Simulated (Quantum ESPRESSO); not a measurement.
The system is HfPbO3.

```
Pb Hf O
1.0
     4.15548    0.00000    0.00000
     0.00000    4.15548    0.00000
     0.00000    0.00000    4.15548
Pb Hf O
1 1 3
Direct
  0.00000 0.00000 0.00000
  0.50000 0.50000 0.50000
  0.50000 0.50000 0.00000
  0.50000 0.00000 0.50000
  0.00000 0.50000 0.50000
```

The cell comes from a database or a generator and needn't be the stable form of this composition.

Base run:

| Item | Value |
| --- | --- |
| Program | Quantum ESPRESSO 7.5 |
| Functional | PBEsol |
| Potentials or basis | GBRV 1.5 PBEsol |
| Cutoff | 612 eV |
| Density cutoff | 4898 eV |
| k mesh | 7 × 7 × 7 |
| Occupations | fermi-dirac, width 0.05 eV |
| Spin | no spin polarisation |
| Hubbard terms | Hf d U = 2 eV |

Its results: band gap on the k mesh 2.59 eV, indirect (least direct gap 2.74 eV); pressure -4.0 GPa.

Task: The run is repeated on the same cell with these changes: hubbard terms from Hf d U = 2 eV to Hf d U = 8 eV. What comes out?

Result: Band gap on the k mesh 2.50 eV, indirect (least direct gap 2.68 eV); pressure 0.8 GPa.

Caveats: spin-orbit coupling is left out, which as a rule narrows the gap of such compounds by several tenths of an eV; an odd mesh through Γ misses points on the zone boundary, where band edges often lie.

Run times: of two timed runs behind this (PBEsol+U single point; inputs of 5 atoms), the shorter took 34 s of wall time and the longer 42 s, on 2 MPI ranks of AMD EPYC 7R43 (Zen 3). The hosts were shared with other jobs, which can slow a run.
